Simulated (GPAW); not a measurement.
# Cr3GaN (Pm-3m) in GPAW: reference runs

Reference runs on Cr3GaN: the cell as given.

Everything below comes from runs of GPAW 26.7.0. Logs are shortened: lines on timing, memory, paths and dates and some standing lists are left out, and cuts for length are marked. The log counts tension as positive stress, the text compression.

### 1 The crystal as given

Symmetry: Pm-3m, No. 221, cubic system. The conventional cell has a = 3.829 Å, b = 3.829 Å, c = 3.829 Å, α = 90.00°, β = 90.00°, γ = 90.00°. Ga (site symmetry m-3m) is surrounded by 12 Cr at 2.71 Å. Cr (site symmetry 4/mmm) is surrounded by 2 N at 1.91 Å. Around N (site symmetry m-3m) lie 6 Cr at 1.91 Å.

The cell comes from a database or a generator and needn't be the stable form of this composition.

### 2 Single point, PBEsol, collinear spin, ferromagnetic start

Contents of run.py:

```python
from ase import Atoms
from ase.dft.bandgap import bandgap
from ase.io import write
from ase.units import Bohr, GPa
from gpaw import GPAW, PW, setup_paths
from gpaw.elf import elf_from_dft_calculation

setup_paths.insert(0, '.')

atoms = Atoms(['Ga', 'Cr', 'Cr', 'Cr', 'N'],
              cell=[[3.829202, 0.0, 0.0],
                    [0.0, 3.829202, 0.0],
                    [0.0, 0.0, 3.829202]],
              scaled_positions=[[0.0, 0.0, 0.0],
                                [0.5, 0.5, 0.0],
                                [0.0, 0.5, 0.5],
                                [0.5, 0.0, 0.5],
                                [0.5, 0.5, 0.5]],
              pbc=True)
atoms.set_initial_magnetic_moments([0.0, 3.0, 3.0, 3.0, 0.0])

calc = GPAW(mode=PW(800),
            xc='PBEsol',
            kpts={'size': (7, 7, 7), 'gamma': True},
            occupations={'name': 'fermi-dirac', 'width': 0.05},
            nbands=30,
            convergence={'density': 1e-05, 'energy': 1e-05},
            maxiter=150,
            txt='gpaw.txt')
atoms.calc = calc
energy = atoms.get_potential_energy()
forces = atoms.get_forces()
stress = atoms.get_stress()
calc.write('gs.gpw')
write('result.traj', atoms)
print(f'Energy: {energy:.6f} eV')
print('Forces (eV/A):')
print(forces.round(4))
print('Stress (GPa):', (stress / GPa).round(3))
print('Moments:', calc.get_magnetic_moments().round(3))
print('Fermi level:', round(calc.get_fermi_level(), 4), 'eV')
print(f'Gap: {bandgap(calc)[0]:.4f} eV, direct: {bandgap(calc, direct=True)[0]:.4f} eV')

# fields on the real-space grid
write('density.cube', atoms, data=calc.get_pseudo_density() * Bohr**3)
write('potential.cube', atoms, data=calc.get_electrostatic_potential())
write('spin.cube', atoms, data=(calc.get_pseudo_density(spin=0) - calc.get_pseudo_density(spin=1)) * Bohr**3)
write('elf.cube', atoms, data=elf_from_dft_calculation(calc).data)
```

Potentials or basis: PAW data sets generated in the run's folder for this functional, pw.

On the command line:

```
> gpaw-setup -f PBEsol Cr Ga N
> OMP_NUM_THREADS=1 python run.py
```

gpaw.txt:

```text
__  _  _
 | _ |_)|_||  |
 |__||  | ||/\| - 26.7.0

Input parameters:
  mode=PW(ecut=800.0),
  convergence={'density': 1e-05, 'energy': 1e-05},
  kpts=MonkhorstPack(size=(7, 7, 7), gamma=True),
  maxiter=150,
  nbands=30,
  occupations=Occupations(name='fermi-dirac', width=0.05),
  xc=XC(name='PBEsol')

Diagonalizing LCAO Hamiltonian
Converting LCAO to pw mode
   .--------.
  /|        |
 * |        |
 | |        |
 |Cr  N     |
 | .-Cr-----.
 |/   Cr   /
 Ga-------*

Atoms  # Å, Bohr magnetons
|   | symbol |        x |        y |        z |    initial magnetic moments |
|---|--------|----------|----------|----------|-----------------------------|
| 0 |     Ga | 0.000000 | 0.000000 | 0.000000 | ( 0.0000,  0.0000,  0.0000) |
| 1 |     Cr | 1.914601 | 1.914601 | 0.000000 | ( 0.0000,  0.0000,  3.0000) |
| 2 |     Cr | 0.000000 | 1.914601 | 1.914601 | ( 0.0000,  0.0000,  3.0000) |
| 3 |     Cr | 1.914601 | 0.000000 | 1.914601 | ( 0.0000,  0.0000,  3.0000) |
| 4 |      N | 1.914601 | 1.914601 | 1.914601 | ( 0.0000,  0.0000,  0.0000) |

Unit cell  # Å
| periodic |        x |        y |        z |  lengths |    angles |
|----------|----------|----------|----------|----------|-----------|
|      yes | 3.829202 | 0.000000 | 0.000000 | 3.829202 | 90.000000 |
|      yes | 0.000000 | 3.829202 | 0.000000 | 3.829202 | 90.000000 |
|      yes | 0.000000 | 0.000000 | 3.829202 | 3.829202 | 90.000000 |

Number of symmetries: 48
Symmetry operations  # r_c * U_cc + t_c -> r_c
|    | kind |            matrix            |
|----|------|------------------------------|
|  0 |  E   |  1, 0, 0,  0, 1, 0,  0, 0, 1 |
|  1 |  σ   |  1, 0, 0,  0, 1, 0,  0, 0,-1 |
|  2 |  σ   |  1, 0, 0,  0, 0, 1,  0, 1, 0 |
|  3 |  C4  |  1, 0, 0,  0, 0, 1,  0,-1, 0 |
|  4 |  C4  |  1, 0, 0,  0, 0,-1,  0, 1, 0 |
|  5 |  σ   |  1, 0, 0,  0, 0,-1,  0,-1, 0 |
|  6 |  σ   |  1, 0, 0,  0,-1, 0,  0, 0, 1 |
|  7 |  C2  |  1, 0, 0,  0,-1, 0,  0, 0,-1 |
|  8 |  σ   |  0, 1, 0,  1, 0, 0,  0, 0, 1 |
|  9 |  C2  |  0, 1, 0,  1, 0, 0,  0, 0,-1 |
| 10 |  C3  |  0, 1, 0,  0, 0, 1,  1, 0, 0 |
| 11 |  S6  |  0, 1, 0,  0, 0, 1, -1, 0, 0 |
| 12 |  S6  |  0, 1, 0,  0, 0,-1,  1, 0, 0 |
| 13 |  C3  |  0, 1, 0,  0, 0,-1, -1, 0, 0 |
| 14 |  C4  |  0, 1, 0, -1, 0, 0,  0, 0, 1 |
| 15 |  S4  |  0, 1, 0, -1, 0, 0,  0, 0,-1 |
| 16 |  C3  |  0, 0, 1,  1, 0, 0,  0, 1, 0 |
| 17 |  S6  |  0, 0, 1,  1, 0, 0,  0,-1, 0 |
| 18 |  σ   |  0, 0, 1,  0, 1, 0,  1, 0, 0 |
| 19 |  C4  |  0, 0, 1,  0, 1, 0, -1, 0, 0 |
| 20 |  C2  |  0, 0, 1,  0,-1, 0,  1, 0, 0 |
| 21 |  S4  |  0, 0, 1,  0,-1, 0, -1, 0, 0 |
| 22 |  S6  |  0, 0, 1, -1, 0, 0,  0, 1, 0 |
| 23 |  C3  |  0, 0, 1, -1, 0, 0,  0,-1, 0 |
| 24 |  S6  |  0, 0,-1,  1, 0, 0,  0, 1, 0 |
| 25 |  C3  |  0, 0,-1,  1, 0, 0,  0,-1, 0 |
| 26 |  C4  |  0, 0,-1,  0, 1, 0,  1, 0, 0 |
| 27 |  σ   |  0, 0,-1,  0, 1, 0, -1, 0, 0 |
| 28 |  S4  |  0, 0,-1,  0,-1, 0,  1, 0, 0 |
| 29 |  C2  |  0, 0,-1,  0,-1, 0, -1, 0, 0 |
| 30 |  C3  |  0, 0,-1, -1, 0, 0,  0, 1, 0 |
| 31 |  S6  |  0, 0,-1, -1, 0, 0,  0,-1, 0 |
| 32 |  C4  |  0,-1, 0,  1, 0, 0,  0, 0, 1 |
| 33 |  S4  |  0,-1, 0,  1, 0, 0,  0, 0,-1 |
| 34 |  S6  |  0,-1, 0,  0, 0, 1,  1, 0, 0 |
| 35 |  C3  |  0,-1, 0,  0, 0, 1, -1, 0, 0 |
| 36 |  C3  |  0,-1, 0,  0, 0,-1,  1, 0, 0 |
| 37 |  S6  |  0,-1, 0,  0, 0,-1, -1, 0, 0 |
| 38 |  σ   |  0,-1, 0, -1, 0, 0,  0, 0, 1 |
| 39 |  C2  |  0,-1, 0, -1, 0, 0,  0, 0,-1 |
| 40 |  σ   | -1, 0, 0,  0, 1, 0,  0, 0, 1 |
| 41 |  C2  | -1, 0, 0,  0, 1, 0,  0, 0,-1 |
| 42 |  C2  | -1, 0, 0,  0, 0, 1,  0, 1, 0 |
| 43 |  S4  | -1, 0, 0,  0, 0, 1,  0,-1, 0 |
| 44 |  S4  | -1, 0, 0,  0, 0,-1,  0, 1, 0 |
| 45 |  C2  | -1, 0, 0,  0, 0,-1,  0,-1, 0 |
| 46 |  C2  | -1, 0, 0,  0,-1, 0,  0, 0, 1 |
| 47 |  i   | -1, 0, 0,  0,-1, 0,  0, 0,-1 |

BZ-sampling:
  Number of BZ points: 343
  Number of IBZ points: 20

  Monkhorst-Pack size: [7, 7, 7]
  Monkhorst-Pack shift: [0, 0, 0]

K-points  # in reciprocal-cell coordinates
|     |                                coordinates |     weight |
|-----|--------------------------------------------|------------|
|   0 | (  0.00000000,   0.00000000,   0.00000000) | 0.00291545 |
|   1 | (  0.14285714,   0.00000000,   0.00000000) | 0.01749271 |
|   2 | (  0.14285714,   0.14285714,   0.00000000) | 0.03498542 |
|   3 | (  0.14285714,   0.14285714,   0.14285714) | 0.02332362 |
|   4 | (  0.28571429,   0.00000000,   0.00000000) | 0.01749271 |
|   5 | (  0.28571429,   0.14285714,   0.00000000) | 0.06997085 |
|   6 | (  0.28571429,   0.14285714,   0.14285714) | 0.06997085 |
|   7 | (  0.28571429,   0.28571429,   0.00000000) | 0.03498542 |
|   8 | (  0.28571429,   0.28571429,   0.14285714) | 0.06997085 |
|   9 | (  0.28571429,   0.28571429,   0.28571429) | 0.02332362 |
| ... |                                            |            |
|  19 | (  0.42857143,   0.42857143,   0.42857143) | 0.02332362 |

Plane wave coefficients: 2905
Cutoff: 800.0 eV

Spin-components: 2 (collinear spins)
Bands:           30
Projectors:      28
Spin-degeneracy: 1
Datatype:        complex128

Parallelization:
  kpt:    1
  domain: 1
  band:   1

Density:
  Valence electrons: 26.0
  Components: 2
  Grid points: [25 25 25]
  Charge: 0.0  # |e|

Potential:
  Grid points: [25 25 25]

species:
  Ga:
    name:    Gallium
    Z:       31.0
    valence: 3
    core:    28
    charge:  0.0  # [|e|]
    compensation charges:
      type: gauss
      rc: 0.37  # [Å]
      lmax: 2
    cutoffs:
      filter: 2.06  # [Å]
      core: 4.17  # [Å]
    projectors
    | kind |    occ | energy [eV] | rcut [Å] |
    |------|--------|-------------|----------|
    |   4s |  2.000 |      -8.959 |    1.164 |
    |   4p |  1.000 |      -2.572 |    1.164 |
    |    s |        |      18.252 |    1.164 |
    |    p |        |      24.640 |    1.164 |
    |    d |        |       0.000 |    1.164 |

    Using partial waves for Ga as LCAO basis

  Cr:
    name:    Chromium
    Z:       24.0
    valence: 6
    core:    18
    charge:  0.0  # [|e|]
    compensation charges:
      type: gauss
      rc: 0.35  # [Å]
      lmax: 2
    cutoffs:
      filter: 2.14  # [Å]
      core: 3.04  # [Å]
    projectors
    | kind |    occ | energy [eV] | rcut [Å] |
    |------|--------|-------------|----------|
    |   4s |  1.000 |      -4.015 |    1.164 |
    |   4p |  0.000 |      -0.955 |    1.217 |
    |   3d |  5.000 |      -2.928 |    1.111 |
    |    s |        |      23.196 |    1.164 |
    |    p |        |      26.257 |    1.217 |
    |    d |        |      24.283 |    1.111 |

    Using partial waves for Cr as LCAO basis

  N:
    name:    Nitrogen
    Z:       7.0
    valence: 5
    core:    2
    charge:  0.0  # [|e|]
    compensation charges:
      type: gauss
      rc: 0.18  # [Å]
      lmax: 2
    cutoffs:
      filter: 1.11  # [Å]
      core: 0.96  # [Å]
    projectors
    | kind |    occ | energy [eV] | rcut [Å] |
    |------|--------|-------------|----------|
    |   2s |  2.000 |     -18.455 |    0.603 |
    |   2p |  3.000 |      -7.035 |    0.529 |
    |    s |        |       8.756 |    0.603 |
    |    p |        |      20.177 |    0.529 |
    |    d |        |       0.000 |    0.577 |

    Using partial waves for N as LCAO basis

Reference energy: -139979.777817  # eV

eigensolver:
  PPCG
  Converge bands: occupied
  niter=2

density mixing:
  MSR1-Mixer
  Pratt-step length: 0.05
  Maximum mixing coefficient: 0.75
  Old densities: 10
  SVD Regularization: 0.005
  Good broyden scale: 1.0
  Trust region scale: 1.0
  Backstep threshold: 4.0
  History deletion threshold: 6.0
  Fourier metric: weight=20.0, sigma=0.015

occupation numbers:
  Fermi-Dirac:
    width: 0.0500  # eV

poisson solver:
  ecut: 6400.0  # eV

xc functional:
  name: PBEsol with 2 nearest neighbor stencil

convergence criteria:
- Maximum integral of absolute [dens]ity change: 1e-05 electrons / valence electron
- Maximum [total energy] change in last 3 cyles: 1e-05 eV / valence electron
- Maximum integral of absolute [eigenst]ate change: 4e-08 eV^2 / valence electron
maximum number of iterations: 150

SCF iterations
|iter     | |      energy | eigst |  dens |  magmom |
|---------|-|-------------|-------|-------|---------|
|iter:   1| |  -44.303466 | +0.17 |       |  +8.9802|
|iter:   2| |  -43.909040 | -1.45 | -0.70 |  +8.8335|
|iter:   3| |  -43.308346 | -0.96 | -0.74 |  +7.2228|
|iter:   4| |  -43.448607 | -2.27 | -1.06 |  +6.3197|
|iter:   5| |  -43.543001 | -2.73 | -1.28 |  +5.3285|
|iter:   6| |  -43.572551 | -2.54 | -1.42 |  +4.5442|
|iter:   7| |  -43.636341 | -2.33 | -1.61 |  +2.3705|
|iter:   8| |  -43.776928 | -2.35 | -1.29 |  +1.0447|
|iter:   9| |  -43.836366 | -2.19 | -1.51 |  -0.5636|
|iter:  10| |  -43.861642 | -2.72 | -1.47 |  -0.1342|
|iter:  11| |  -43.863686 | -3.85 | -2.04 |  +0.2171|
|iter:  12| |  -43.865345 | -3.45 | -2.27 |  -0.1479|
|iter:  13| |  -43.865476 | -4.01 | -2.28 |  +0.0878|
|iter:  14| |  -43.865391c| -4.28 | -2.75 |  -0.0939|
|iter:  15| |  -43.865683 | -4.73 | -2.69 |  +0.0156|
|iter:  16| |  -43.865688 | -6.36 | -3.51 |  +0.0083|
|iter:  17| |  -43.865688c| -6.84 | -3.79 |  +0.0012|
|iter:  18| |  -43.865688c| -7.59c| -4.54 |  -0.0002|
|iter:  19| |  -43.865688c| -7.90c| -5.05c|  -0.0001|

Converged in 19 steps
Energy contributions relative to reference atoms: (reference = -139979.777817)

Energy contributions:
  Kinetic:         -22.936723
  Coulomb:           8.455172
  Zero:              0.846882
  External:          0.000000
  Xc:              -30.211611
  Entropy:          -0.038817
  Spinorbit:         0.000000
  ----------------------------
  Free energy:     -43.885096
  Extrapolated:    -43.865688

dipole moment: (-19.189242, -19.189242, -19.189242)  # |e|*Ang

Total magnetic moment: (0.000000, 0.000000, -0.000085)

Local magnetic moments
|        x |        y |         z |
|----------|----------|-----------|
| 0.000000 | 0.000000 |  0.000004 |  # Ga   0
| 0.000000 | 0.000000 | -0.000024 |  # Cr   1
| 0.000000 | 0.000000 | -0.000024 |  # Cr   2
| 0.000000 | 0.000000 | -0.000024 |  # Cr   3
| 0.000000 | 0.000000 | -0.000004 |  # N    4

Fermi level: 10.336
Eigenvalues  # (at kpt = [0.000, 0.000, 0.000])
| band index |      eig [eV] | occ [0-1] |      eig [eV] | occ [0-1] |
|------------|---------------|-----------|---------------|-----------|
|          0 |        -6.939 |     1.000 |        -6.939 |     1.000 |
|        ... |               |           |               |           |
|          2 |         5.703 |     1.000 |         5.703 |     1.000 |
|          3 |         5.703 |     1.000 |         5.703 |     1.000 |
|          4 |         5.703 |     1.000 |         5.703 |     1.000 |
|          5 |         7.547 |     1.000 |         7.547 |     1.000 |
|          6 |         7.547 |     1.000 |         7.547 |     1.000 |
|          7 |         7.547 |     1.000 |         7.547 |     1.000 |
[... 8 lines left out ...]
|         16 |        12.122 |     0.000 |        12.122 |     0.000 |
|         17 |        12.122 |     0.000 |        12.122 |     0.000 |
|        ... |               |           |               |           |
|         29 |        21.848 |     0.000 |        21.848 |     0.000 |

No gap
No difference between direct/indirect transitions

Forces  # eV/Ang
|        x |        y |        z |
|----------|----------|----------|
| -0.00000 |  0.00000 |  0.00000 |  # Ga   0
| -0.00000 | -0.00000 |  0.00000 |  # Cr   1
|  0.00000 |  0.00000 |  0.00000 |  # Cr   2
|  0.00000 |  0.00000 | -0.00000 |  # Cr   3
|  0.00000 |  0.00000 |  0.00000 |  # N    4

Stress tensor  # eV/Ang^3
|         x |         y |        z |
|-----------|-----------|----------|
|  0.042074 | -0.000000 | 0.000000 |
| -0.000000 |  0.042074 | 0.000000 |
|  0.000000 |  0.000000 | 0.042074 |

# Writing to gs.gpw (mode='')
```

Run time: 1.9 min. Hardware: 1 thread of Arm Neoverse V1, shared host; peak memory 0.24 GiB.

Results:

```
Free energy            : -43.8851 eV
Pressure               : -6.7 GPa
Band gap on the k mesh : none (metal or under the smearing width)
Net moment             : 0.00 μB per cell
```

Caveat: the starting moments collapsed, and a magnetic state may lie lower.
